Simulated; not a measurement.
Crystal: BP.

```
CELL_PARAMETERS angstrom
3.18832 0.00000 0.00000
-1.59416 2.76116 0.00000
0.00000 0.00000 5.29007
ATOMIC_POSITIONS crystal
P 0.33333 0.66667 0.37459
P 0.66667 0.33333 0.87459
B 0.33333 0.66667 0.00041
B 0.66667 0.33333 0.50041
```

Measurements of this composition are mostly on another form, of space group No. 216.

Base run:

```yaml
Program: an electronic-structure code
Functional: PBE0
Potentials_or_basis: built-in PAW
Cutoff: "420 eV (not typed: the program's choice for these potentials)"
k_mesh: 6 × 6 × 4
Occupations: fermi-dirac, width 0.05 eV
Spin: no spin polarisation
```

Its results: band gap on the k mesh 2.38 eV, indirect (least direct gap 4.33 eV); pressure -1.0 GPa; largest force 0.019 eV/Å.

Q: The run is repeated on the same cell with these changes: functional from PBE0 to HSE06. What comes out?

A: Band gap on the k mesh 1.69 eV, indirect (least direct gap 3.63 eV); pressure -0.9 GPa; largest force 0.021 eV/Å.

Caveats: the PAW data sets come from PBE, with cores solved anew for the run's functional, which leaves a small shift of forces and pressure; the thresholds are loose for stress.

Wall-clock times with 4 atoms in the input: HSE06 band structure, 36 s; PBE0 band structure, 44 s. They ran on one NVIDIA H100 GPU, with 2 threads of AMD EPYC 7R13 (Zen 3). Each time covers all that its run computed. The hosts were shared, so the times are rough. The program was a development build.
